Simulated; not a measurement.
## Relaxing Ni3S2

Theory: DFT PBE, scalar-relativistic, plane waves, PAW. Cutoff 420 eV, Γ-centred k mesh, Gaussian smearing, no spin polarisation in the final step.

A relaxed cell is given with its space group left out.

```yaml
crystal:
  lattice:
    - [1.61593, -5.55552, 0.00000]
    - [1.61593, 5.55552, 0.00000]
    - [0.00000, 0.00000, 6.84318]
  atoms:
    - { symbol: Ni, position: [0.46178, 0.53822, 0.25000] }
    - { symbol: Ni, position: [0.53822, 0.46178, 0.75000] }
    - { symbol: Ni, position: [0.66563, 0.33437, 0.43355] }
    - { symbol: Ni, position: [0.33437, 0.66563, 0.56645] }
    - { symbol: Ni, position: [0.66563, 0.33437, 0.06645] }
    - { symbol: Ni, position: [0.33437, 0.66563, 0.93355] }
    - { symbol: S, position: [0.00000, 0.00000, 0.00000] }
    - { symbol: S, position: [0.26000, 0.74000, 0.25000] }
    - { symbol: S, position: [0.74000, 0.26000, 0.75000] }
    - { symbol: S, position: [0.00000, 0.00000, 0.50000] }
```

Formation energies are uncorrected and refer to the elements' standard structures at the same level.

**Question.** What space group does it have?

**Answer.** Cmcm (No. 63). Conventional cell: a = 3.232 Å, b = 11.111 Å, c = 6.843 Å. Ni on Wyckoff site c (2 atoms of the primitive cell) has 1 S at 2.24 Å, 4 S at 2.39 Å and 4 Ni at 2.59 Å; Ni on Wyckoff site f (4 atoms of the primitive cell) is coordinated by 3 S at 2.30–2.32 Å, 2 S at 2.49 Å and 5 Ni at 2.51–2.64 Å; S on Wyckoff site a (2 atoms of the primitive cell) is coordinated by 8 Ni at 2.39–2.49 Å; S on Wyckoff site c (2 atoms of the primitive cell) is coordinated by 7 Ni at 2.24–2.32 Å.

**Question.** What is its formation energy per atom?

**Answer.** -0.24 eV/atom.

**Question.** Is it a metal?

**Answer.** Yes, bands cross the Fermi level on the 12×12×6 mesh.

The final run used a 12×12×6 mesh on its 10-atom cell and 0.10 eV smearing. For metals, differences of a few meV/atom aren't resolved.

Time and hardware: 4 timed runs behind this took 17 s to 2.1 min of wall time each, on 1 to 10 threads of Arm Neoverse V1 or Intel Xeon Platinum 8259CL (Skylake/Cascade Lake), where recorded. Among them: PBE single point, 33 s on 4 threads; PBE cell relaxation, 2.1 min on 4 threads. Launch command of the longest: `dft run input.yaml --threads 4 --pin off --max-ram 8192MiB --backend cpu --events-out ev --progress --plain --runs-dir out`. This isn't a like-for-like benchmark. Some hosts were shared with other jobs. The program was a development build.
